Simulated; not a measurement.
Structure search for ScRu2

All numbers below come from DFT PBE, scalar-relativistic, plane waves, PAW. All cells share a 420 eV cutoff and Γ-centred k meshes spaced at most about 0.3 Å⁻¹ (about 0.25 or finer for metals, 2π included). Spin is collinear in cells that carry moments; the others ran without spin or lost their moments.

Energies over the elements count from the elements' standard structures at the same level, with no fitted energy shifts.

These are static total energies at zero pressure. Larger cells and other orderings weren't all tried, so the list isn't exhaustive. Another magnetic order may lie lower.

Invented guesses and database cells were relaxed alike, and ends that match in structure, energy and magnetic state were merged. ΔE counts from the first row. Coordination counts all near atoms (those within 1.25 times the shortest distance at each site; a plus sign parts nearer from farther groups). The ends were matched against large subsets of the Crystallography Open Database and the Materials Project, so a missing match doesn't prove that a structure is unreported.

```csv
#,reached from,type and space group,atoms,Å³/atom,coordination,ΔE (meV/atom),gap on mesh (eV),moments,in databases
1,a Materials Project cell,"hexagonal Laves (C14), P6_3/mmc (No. 194)",12,16.4,"Sc 16, Ru 6+6",0,0.00,none,Materials Project
2,ThCu2 type (P6/mmm),P6/mmm (No. 191),3,16.2,"Sc 14, Ru 3+8",285,0.00,none,no match
3,"a relaxed cell, shaken at random and relaxed again",C2/m (No. 12),3,15.7,"Sc 12, Ru 12",430,0.00,none,no match
4,random cell,P6/mmm (No. 191),3,16.7,"Sc 8, Ru 8",944,0.00,none,no match
5,random cell,P6/mmm (No. 191),3,16.7,"Sc 8, Ru 1+7",1042,0.00,none,no match
6,random cell,P4_2/mnm (No. 136),6,19.9,"Sc 2+4, Ru 2+2",1617,0.00,"parallel, 0.8 μB",no match
```

The lowest: Space group P6_3/mmc (No. 194), hexagonal, a = 5.131 Å, c = 8.628 Å. Around Sc lie 12 Ru at 3.01–3.10 Å and 4 Sc at 3.14–3.19 Å; around Ru on a site of symmetry mm2 lie 2 Ru at 2.48 Å, 4 Ru at 2.64–2.65 Å and 6 Sc at 3.01–3.10 Å; Ru on a site of symmetry -3m is surrounded by 6 Ru at 2.64 Å and 6 Sc at 3.02 Å. Its energy over the elements is −0.37 eV/atom. A negative formation energy is needed for stability but isn't enough: competing phases decide. Materials Project cells can be hypothetical, and an observed structure of this formula, if there is one, may be missing.

```
Sc Ru
1.0
     5.13106    0.00000    0.00000
    -2.56553    4.44363    0.00000
     0.00000    0.00000    8.62757
Sc Ru
4 8
Cartesian
  0.0000 2.9624 3.7274
  2.5655 1.4812 4.9002
  2.5655 1.4812 8.0412
  0.0000 2.9624 0.5864
  0.0000 1.5283 6.4707
  -1.2420 3.6795 6.4707
  1.3235 0.7641 2.1569
  2.5655 2.9154 2.1569
  1.2420 3.6795 6.4707
  0.0000 0.0000 0.0000
  3.8075 0.7641 2.1569
  0.0000 0.0000 4.3138
```

The second: Space group P6/mmm (No. 191), hexagonal, a = 4.403 Å, c = 2.897 Å. Sc has 2 Sc at 2.90 Å and 12 Ru at 2.93 Å; around Ru lie 3 Ru at 2.54 Å, 2 Ru at 2.90 Å and 6 Sc at 2.93 Å. Counting all near atoms, the first has Sc 16, Ru 6+6 and the second has Sc 14, Ru 3+8. Shaken at random and relaxed again, row 5 falls into row 3, 0.61 eV/atom lower, so it is a saddle point or a shallow minimum. Cells without such a test can be saddle points.

```xyz
3
Lattice="4.4033 0.0000 0.0000 -2.2016 3.8133 0.0000 0.0000 0.0000 2.8967" Properties=species:S:1:pos:R:3 pbc="T T T"
Sc    0.0000    0.0000    0.0000
Ru    0.0000    2.5422    1.4484
Ru    2.2016    1.2711    1.4484
```

Some types were kept out of the candidates beforehand, so the set may lack a known form.
